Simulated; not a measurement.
# SnTe3 (P1): convergence with wavefunction cutoff

Aim: find how far wavefunction cutoff must go before the results for SnTe3 settle, at LDA. This setting moves, with any that are tied to it; all else stays.

All numbers are computed with an electronic-structure code; they aren't measurements. Logs are shortened: lines on timing, memory, paths and dates and some standing lists are left out, and cuts for length are marked.

## 1. The cell of the first run

The typed cell holds 4 atoms: a = 5.461 Å, b = 5.461 Å, c = 5.461 Å, α = 60.00°, β = 60.00°, γ = 60.00°.

The cell comes from a database or a generator and needn't be the stable form of this composition.

The cell isn't the ideal one: atoms moved at random, drawn with an rms of 0.05 Å.

## 2. With wavefunction cutoff 200 eV

Input file input.yaml:

```yaml
crystal:
  lattice:
    - [0.0, 3.861219, 3.861219]
    - [3.861219, 0.0, 3.861219]
    - [3.861219, 3.861219, 0.0]
  atoms:
    - { symbol: Te, position: [0.500798, 0.509627, 0.488158] }
    - { symbol: Te, position: [0.753282, 0.746825, 0.749367] }
    - { symbol: Te, position: [0.240501, 0.256363, 0.255882] }
    - { symbol: Sn, position: [-0.00029, 0.000104, -0.000658] }
hamiltonian:
  xc: lda
  pseudopotentials: { kind: paw }
kpoints:
  mp_grid: { grid: [5, 5, 5] }
scf:
  occupations: { method: gaussian, width: 0.1 }
output:
  forces: true
  stress: true
  eigenvalues: true
basis:
  ecutwfc: "200 eV"
```

Potentials or basis: built-in PAW.

On the command line:

```
$ dft run input.yaml --threads 2 --pin off --max-ram 5632MiB --backend cpu --events-out ev --progress --plain --runs-dir out
```

Log:

```text
Warning: basis.ecutwfc = 200 eV is below the records' recommended 420 eV, and the density's cutoff is lower with it unless basis.ecutrho_ratio is high enough to keep the records' density cutoff: compare with a run at a higher cutoff
Warning: RAYON_NUM_THREADS=2 ignored (pool sized by the plan → 2); use --threads N
Engine: dft, aarch64-unknown-linux-gnu
Pseudopotentials: kind: paw
Pseudopotential: Te, paw, valence charge 16, recommended cutoff 420 eV (normal), Te.paw
Pseudopotential: Sn, paw, valence charge 14, recommended cutoff 420 eV (normal), Sn.paw
Functional definition: SPW92
  exchange = slater_x
  correlation = pw_c
Crystal: 4 atoms, lattice volume = 115.134 Å³
Basis set: ecut = 200 eV, 725 PW (Γ)
Bands: 38, of which v1, the nominal top of the filled ones, is band 31 counted from 1 (30 counted from 0)
Symmetry: 1 space group operations
Space group: P1 (ITA 1), of the structure as read, at distance tolerance 4.9e-5 Å
k-points: 63 of 125 (time reversal used)
Non-local potential: Te, projectors of the file, l = 0: 2, l = 1: 2, l = 2: 2, l = 3: 2
Non-local potential: Sn, projectors of the file, l = 0: 2, l = 1: 2, l = 2: 2, l = 3: 2
PAW form: soft (Blöchl's): semilocal exchange-correlation on the pseudo side does not see the compensation charge
PAW frozen core: Te, regenerated for the run's functional, and the local potential with it (the file was generated under x = pbe(κ = 0.804, μ = 0.2195149727645171), c = pbe(β = 0.06672455060314922))
PAW frozen core: Sn, regenerated for the run's functional, and the local potential with it (the file was generated under x = pbe(κ = 0.804, μ = 0.2195149727645171), c = pbe(β = 0.06672455060314922))
PAW one-centre angular grid: Te, 590 points (default); XC on 64 Gauss nodes
PAW one-centre angular grid: Sn, 590 points (default); XC on 64 Gauss nodes
Initial density: superposition of atomic densities (neutral atoms: chi_scale 0, normalization atom), corrected by the library's trained network
Initial wavefunctions: pseudopotential atomic-orbital guess
Functional: x = slater, c = lda
SCF iter   1: F=—  HF=-26336.262132 eV  |F-HF|=—  |Δ(HF+E_count)|=         —  Δρ=5.73e-2  dr2=1.70e0  ethr=1.77e-3  ⟨swp⟩=7.9  Hψ=9777  notcnv=0  defer=4
preconditioner: auto → Kerker (q_TF=auto, 2.461 Å⁻¹)  [metal: Δε(μ)=0.001 eV  Ē_g=8.547 eV  σ=0.100 eV  W_gap=0.00  n_scr=26 (ndim 8)  ℏωp=16.2 eV  f_vac=0.000  D(μ)=5.24/eV (n_scr^D=58)]
SCF iter   2: F=—  HF=-26334.402508 eV  |F-HF|=—  |Δ(HF+E_count)|=    1.86e0  Δρ=2.57e-2  dr2=2.96e-1  ethr=1.77e-3  ⟨swp⟩=2.0  Hψ=5186  notcnv=0  defer=106
SCF iter   3: F=—  HF=-26334.125112 eV  |F-HF|=—  |Δ(HF+E_count)|=   2.77e-1  Δρ=4.11e-3  dr2=1.09e-2  ethr=4.77e-4  ⟨swp⟩=2.0  Hψ=4576  notcnv=0  defer=106
SCF iter   4: F=—  HF=-26334.121423 eV  |F-HF|=—  |Δ(HF+E_count)|=   3.69e-3  Δρ=3.33e-4  dr2=1.98e-4  ethr=1.76e-5  ⟨swp⟩=2.0  Hψ=2944  notcnv=0  defer=106
SCF iter   5: F=—  HF=-26334.121354 eV  |F-HF|=—  |Δ(HF+E_count)|=   6.87e-5  Δρ=1.32e-4  dr2=3.22e-5  ethr=3.19e-7  ⟨swp⟩=3.0  Hψ=4015  notcnv=0  defer=106
SCF iter   6: F=—  HF=-26334.121349 eV  |F-HF|=—  |Δ(HF+E_count)|=   5.82e-6  Δρ=3.42e-5  dr2=2.41e-6  ethr=5.19e-8  ⟨swp⟩=2.5  Hψ=3994  notcnv=0  defer=106
SCF iter   7: F=-26334.121348 eV  HF=-26334.121348 eV  |F-HF|=4.56e-8  |Δ(HF+E_count)|=   5.66e-7  Δρ=6.03e-6  dr2=8.42e-8  ethr=1.61e-10  ⟨swp⟩=8.3  Hψ=10039  notcnv=0
SCF 1 converged in 7 iterations: F = -26334.121348 eV  dr2 = 8.42e-8
SCF converged after 7 iterations
Free energy (F): -26334.121348 eV
Harris-Foulkes:  -26334.121348 eV  (|F-HF|=4.56e-8)
Internal energy: -26334.095242 eV  (E = F + TS)
E sigma→0 (E₀):  -26334.108295 eV
Entropy (-TS):   -0.026106 eV (-6.527 meV/atom)
Fermi energy:    10.325127 eV
--- Per-component energies (eV) ---
  E_band       = -851.733045
  E_kinetic    = 822.128252
  E_local      = -4012.665101  (includes V_loc(G=0)·N_el)
  E_nonlocal   = -968.118616
  E_hartree    = 2628.170125
  E_xc         = -768.206967
  E_vxc        = -433.962754  (∫ρ·V_xc dr)
  E_paw        = -17507.627501  (= ΣΔE_a)
  E_vpaw       = -1515.389689  (= ΣTr[D̂ρ^β])
  E_aug_tail   = -0.064145  (compensation charges beyond the density's cutoff)
  E_ewald      = -6530.172169
  E_core_change = 2.460882  (= ΣΔE_core)
  E_smearing   = -0.026106  (= −TS)
  E_closure    = -0.000000  (closes the sum)
  Σ components = -26334.121348   (vs F -26334.121348, Δ=0.00e0)
--- Forces (eV/Å), atoms counted from 1 ---
  atom   1  Te    -0.05351702    -0.14046993     0.14402381
  atom   2  Te    -0.13440714     0.11047701    -0.01943504
  atom   3  Te     0.19441203    -0.00462854    -0.09885408
  atom   4  Sn    -0.00648473     0.03464448    -0.02575722
  max |Σ_I F_I| component: 2.30e-5 eV/Å
--- Stress (GPa, compression-positive) ---
       -5.713137       0.049042       0.114325
        0.049042      -5.774706      -0.568747
        0.114325      -0.568747      -5.782780
  P = ⅓ Tr σ = -5.7569 GPa (-57.569 kbar)
--- Band table (eV; the first three rows and the last of 63) ---
  k-point 0: bands = ["-28.3605", "-28.3550", "-28.3470", "-28.2183", "-28.2176", "-27.9413", "-27.9363", "-27.9287", "-27.8848", "-27.8773", "-27.8448", "-27.8211", "-27.8072", "-27.6863", "-27.6742", "-11.9650", "-11.9648", "-11.9637", "-11.8819", "-11.8813", "-3.1302", "-0.0123", "0.6218", "4.7929", "7.1291", "7.1720", "7.2193", "7.3183", "7.4326", "7.5035", "8.6255", "8.7246", "8.8598", "13.8073", "13.8127", "14.5375", "14.5834", "14.6307"]
  k-point 1: bands = ["-28.4207", "-28.3713", "-28.3701", "-28.2996", "-28.2847", "-28.0458", "-28.0359", "-27.9804", "-27.9117", "-27.9101", "-27.8927", "-27.8307", "-27.8291", "-27.6158", "-27.6081", "-12.0079", "-11.9724", "-11.9721", "-11.9107", "-11.9061", "-2.8937", "-0.2158", "0.3692", "4.2009", "6.4841", "6.6186", "6.7192", "7.5979", "7.6366", "8.9618", "9.1363", "9.2076", "10.3882", "12.9423", "13.9794", "14.0517", "14.8780", "14.8837"]
  k-point 2: bands = ["-28.4538", "-28.4522", "-28.3942", "-28.3906", "-28.3839", "-28.0750", "-28.0739", "-27.9686", "-27.9666", "-27.9461", "-27.9452", "-27.9347", "-27.8680", "-27.8550", "-27.8404", "-12.0427", "-12.0423", "-11.9899", "-11.9871", "-11.9824", "-2.2607", "-0.9375", "0.0862", "3.4275", "6.3179", "6.4657", "7.1468", "7.2857", "7.5021", "9.6039", "10.4890", "10.5354", "11.1713", "12.7864", "12.8803", "13.5282", "17.1166", "17.1329"]
  k-point 62: bands = ["-28.4676", "-28.4556", "-28.4361", "-28.4159", "-28.3564", "-28.0927", "-28.0485", "-28.0234", "-27.9944", "-27.9676", "-27.9304", "-27.9213", "-27.8895", "-27.8679", "-27.8547", "-12.0503", "-12.0336", "-12.0146", "-12.0133", "-11.9739", "-1.8047", "-1.1414", "-0.3275", "3.0279", "5.7790", "6.4140", "7.7547", "8.0091", "8.1734", "8.8232", "10.1037", "11.2247", "11.4931", "13.1644", "13.3624", "13.5708", "17.5275", "18.0455"]
```

It took 4.3 s on 2 threads of Arm Neoverse V2, shared host; peak memory 0.32 GiB.

Results:

```yaml
Free_energy: -26334.1213 eV
Pressure: -5.8 GPa
Largest_force: 0.218 eV/Å
Band_gap_on_the_k_mesh: none (metal or under the smearing width)
```

## 3. With wavefunction cutoff 250 eV

Changes to input.yaml since step 2:

```diff
@@ -22,2 +22,2 @@
 basis:
-  ecutwfc: "200 eV"
+  ecutwfc: "250 eV"
```

Potentials or basis: built-in PAW.

On the command line:

```
$ dft run input.yaml --threads 2 --pin off --max-ram 5632MiB --backend cpu --events-out ev --progress --plain --runs-dir out
```

Run time: 5.1 s. Hardware: 2 threads of Arm Neoverse V2, shared host; peak memory 0.34 GiB.

What came out:

```yaml
Free_energy: -26357.6437 eV
Pressure: -3.7 GPa
Largest_force: 0.102 eV/Å
Band_gap_on_the_k_mesh: none (metal or under the smearing width)
```

## 4. With wavefunction cutoff 300 eV

Changes to input.yaml since step 3:

```diff
@@ -22,2 +22,2 @@
 basis:
-  ecutwfc: "250 eV"
+  ecutwfc: "300 eV"
```

On the command line:

```
$ dft run input.yaml --threads 2 --pin off --max-ram 5632MiB --backend cpu --events-out ev --progress --plain --runs-dir out
```

Wall time 7.9 s (2 threads of Arm Neoverse V2, shared host); peak memory 0.38 GiB.

What came out:

| Property | Result |
| --- | --- |
| Free energy | -26360.3068 eV |
| Pressure | -3.6 GPa |
| Largest force | 0.115 eV/Å |
| Band gap on the k mesh | none (metal or under the smearing width) |

## 5. With wavefunction cutoff 350 eV

Changes to input.yaml since step 4:

```diff
@@ -22,2 +22,2 @@
 basis:
-  ecutwfc: "300 eV"
+  ecutwfc: "350 eV"
```

On the command line:

```
$ dft run input.yaml --threads 2 --pin off --max-ram 5632MiB --backend cpu --events-out ev --progress --plain --runs-dir out
```

It took 9.4 s on 2 threads of Arm Neoverse V2, shared host; peak memory 0.41 GiB.

Results:

- Free energy: -26360.4874 eV
- Pressure: -3.6 GPa
- Largest force: 0.113 eV/Å
- Band gap on the k mesh: none (metal or under the smearing width)

## 6. With wavefunction cutoff 400 eV

Changes to input.yaml since step 5:

```diff
@@ -22,2 +22,2 @@
 basis:
-  ecutwfc: "350 eV"
+  ecutwfc: "400 eV"
```

Potentials or basis: built-in PAW.

On the command line:

```
$ dft run input.yaml --threads 2 --pin off --max-ram 5632MiB --backend cpu --events-out ev --progress --plain --runs-dir out
```

Wall time 11 s (2 threads of Arm Neoverse V2, shared host); peak memory 0.42 GiB.

It converged, with:

* Free energy: -26360.4931 eV
* Pressure: -3.6 GPa
* Largest force: 0.113 eV/Å
* Band gap on the k mesh: none (metal or under the smearing width)

## 7. With wavefunction cutoff 450 eV

Changes to input.yaml since step 6:

```diff
@@ -22,2 +22,2 @@
 basis:
-  ecutwfc: "400 eV"
+  ecutwfc: "450 eV"
```

On the command line:

```
$ dft run input.yaml --threads 2 --pin off --max-ram 5632MiB --backend cpu --events-out ev --progress --plain --runs-dir out
```

It took 13 s on 2 threads of Arm Neoverse V2, shared host; peak memory 0.46 GiB.

It converged, with:

| Quantity | Value |
| --- | --- |
| Free energy | -26360.4977 eV |
| Pressure | -3.6 GPa |
| Largest force | 0.113 eV/Å |
| Band gap on the k mesh | none (metal or under the smearing width) |

## 8. With wavefunction cutoff 500 eV

Changes to input.yaml since step 7:

```diff
@@ -22,2 +22,2 @@
 basis:
-  ecutwfc: "450 eV"
+  ecutwfc: "500 eV"
```

On the command line:

```
$ dft run input.yaml --threads 2 --pin off --max-ram 5632MiB --backend cpu --events-out ev --progress --plain --runs-dir out
```

Run time: 15 s. Hardware: 2 threads of Arm Neoverse V2, shared host; peak memory 0.49 GiB.

The run converged. Its results:

```yaml
Free_energy: -26360.4995 eV
Pressure: -3.6 GPa
Largest_force: 0.113 eV/Å
Band_gap_on_the_k_mesh: none (metal or under the smearing width)
```

## 9. With wavefunction cutoff 600 eV

Changes to input.yaml since step 8:

```diff
@@ -22,2 +22,2 @@
 basis:
-  ecutwfc: "500 eV"
+  ecutwfc: "600 eV"
```

Potentials or basis: built-in PAW.

On the command line:

```
$ dft run input.yaml --threads 2 --pin off --max-ram 5632MiB --backend cpu --events-out ev --progress --plain --runs-dir out
```

Wall time 17 s (2 threads of Arm Neoverse V2, shared host); peak memory 0.58 GiB.

The run converged. Its results:

```yaml
Free_energy: -26360.5005 eV
Pressure: -3.6 GPa
Largest_force: 0.113 eV/Å
Band_gap_on_the_k_mesh: none (metal or under the smearing width)
```

## 10. With wavefunction cutoff 800 eV

Changes to input.yaml since step 9:

```diff
@@ -22,2 +22,2 @@
 basis:
-  ecutwfc: "600 eV"
+  ecutwfc: "800 eV"
```

On the command line:

```
$ dft run input.yaml --threads 2 --pin off --max-ram 5632MiB --backend cpu --events-out ev --progress --plain --runs-dir out
```

Wall time 29 s (2 threads of Arm Neoverse V2, shared host); peak memory 0.75 GiB.

Results (log left out):

```yaml
Free_energy: -26360.5012 eV
Pressure: -3.6 GPa
Largest_force: 0.113 eV/Å
Band_gap_on_the_k_mesh: none (metal or under the smearing width)
```

## 11. Result

```tsv
wavefunction cutoff	energy less the tightest run, at zero smearing (meV/atom)	pressure (GPa)	largest force (eV/Å)	SCF cycles	CPU time (s)	peak memory (GiB)
200 eV	6594.87	-5.76	0.218	7	8.4	0.32
250 eV	714.40	-3.73	0.102	7	10	0.34
300 eV	48.62	-3.59	0.115	7	16	0.38
350 eV	3.45	-3.57	0.113	7	19	0.41
400 eV	2.02	-3.58	0.113	7	21	0.42
450 eV	0.87	-3.58	0.113	7	25	0.46
500 eV	0.43	-3.58	0.113	7	30	0.49
600 eV	0.18	-3.58	0.113	7	34	0.58
800 eV	0.00	-3.58	0.113	7	57	0.75
```

Against the tightest run, the energy stays within 1 meV/atom from 450 eV on; the pressure stays within 0.1 GPa from 300 eV on; the largest force stays within 0.005 eV/Å from 300 eV on. The tightest run that finished is the yardstick and may itself not be fully converged.

Caveats: the PAW data sets come from PBE, with cores solved anew for the run's functional, which leaves a small shift of forces and pressure.
